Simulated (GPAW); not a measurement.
Crystal: Nb.

```
CELL_PARAMETERS angstrom
-1.66395 1.66395 1.66395
1.66395 -1.66395 1.66395
1.66395 1.66395 -1.66395
ATOMIC_POSITIONS crystal
Nb 0.00000 0.00000 0.00000
```

* Program: GPAW 26.7.0
* Task: relaxation of cell and atoms
* Functional: PBEsol
* Potentials or basis: PAW data sets generated in the run's folder for this functional
* Cutoff: 600 eV
* Basis: pw
* k mesh: 11 × 11 × 11
* Occupations: fermi-dirac, width 0.05 eV
* Spin: no spin polarisation

At the start: pressure -8.4 GPa; volume 18.43 Å³/atom.

Task: How do energy, volume and symmetry change on relaxing?

Result: Over 3 steps the energy falls by 24.0 meV/atom and the volume is 17.51 Å³/atom (-5.0 %); space group Im-3m (No. 229, to 0.05 Å).

Step by step:
```tsv
step	energy change (eV)	largest force (eV/Å)	pressure (GPa)	volume (Å³)
1	0.0000	0.0000	-8.45	18.43
2	-0.0234	0.0000	-1.61	17.68
3	-0.0240	0.0000	0.04	17.51
```

Final structure:
```
Nb
1.0
    -1.63592    1.63592    1.63592
     1.63592   -1.63592    1.63592
     1.63592    1.63592   -1.63592
Nb
1
Direct
  0.00000 0.00000 0.00000
```

Caveat: the real-space grid changes only in steps as the cell moves.

Cost: the PBEsol cell relaxation behind this took 44 s on one thread of Intel Xeon Platinum 8375C (Ice Lake). The host was shared, so the time is rough.
